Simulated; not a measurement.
The system is MnCl2 (Scacchite).

```xyz
3
Lattice="1.8430 1.0641 5.8233 -1.8430 1.0641 5.8233 0.0000 -2.1281 5.8233" Properties=species:S:1:pos:R:3 pbc="T T T"
Mn    0.0000    0.0000    0.0000
Cl    0.0000    0.0000   13.1025
Cl    0.0000    0.0000    4.3675
```

Program: an electronic-structure code. Alike in all runs: task single point; level HSE06 form with a typed share of exact exchange; potentials or basis built-in PAW; spin collinear, ferromagnetic start; cell as given; k mesh 5 × 5 × 5; cutoff (eV) 420; smearing fermi-dirac 0.05 eV.

**Question.** Order these runs on this cell by their band gap on the k mesh, lowest first.
A. screening (1/Å) 0.1
B. screening (1/Å) 0.6
C. screening (1/Å) 0.4
D. screening (1/Å) 0.2
E. screening (1/Å) 0.3

**Answer.** B (3.65 eV), C (4.08 eV), E (4.34 eV), D (4.65 eV), A (5.00 eV).

Caveats: the magnetic or orbital state may not be the lowest; odd divisions of the mesh miss points on the zone boundary, where band edges often lie, so the gap on the mesh can be too wide; a cell with one magnetic atom can't hold antiferromagnetic order, which such compounds often take.

A k mesh can miss the band edges.

Time and hardware: 5 timed runs behind this (inputs of 3 atoms) took 48 s to 1.9 min of wall time each (median 1.8 min), on 2 threads of Intel Xeon 6975P-C (Granite Rapids). The hosts were shared, so the times are rough. The program was a development build.
